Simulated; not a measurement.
Space group Fm-3m (No. 225). a = 6.737 Å, b = 6.737 Å, c = 6.737 Å, α = 90.00°, β = 90.00°, γ = 90.00°
| atom | site | symmetry | x | y | z |
| --- | --- | --- | --- | --- | --- |
| Cs | 4a | m-3m | 0.0000 | 0.0000 | 0.0000 |
| Cl | 4b | m-3m | 0.5000 | 0.0000 | 0.0000 |

Equation of state of this CsCl structure (not necessarily the ground state), with shape and atoms relaxed at each volume where symmetry leaves them free. These are results of an electronic-structure code, DFT LDA, scalar-relativistic, plane waves, PAW, not measurements.

Cutoff 420 eV; k points 6×6×6 on the computed 2-atom cell (Γ-centred); Gaussian smearing, width 0.02 eV; no spin polarisation.

```csv
V (Å³/atom),E − E(largest V) (meV/atom),P (GPa),gap on mesh (eV)
35.925,2.04,1.41,4.79
37.072,-5.19,0.64,4.78
38.218,-7.39,0.00,4.73
39.365,-5.42,-0.53,4.67
40.511,0.00,-0.97,4.62
```

Q: Fit a third-order Birch–Murnaghan equation to E(V).

A: V0 = 38.21 Å³/atom, B0 = 19 GPa, B0' = 5.3.

Spin-orbit coupling is left out, which matters for the bands of heavy elements.

The gaps are read on the mesh, which can miss the band edges, so they can be too wide.

This rock-salt form isn't the usual stable structure of the compound.

Cost: 5 runs of about 0.16 core-minutes in all, on Arm Neoverse V1 (shared hosts).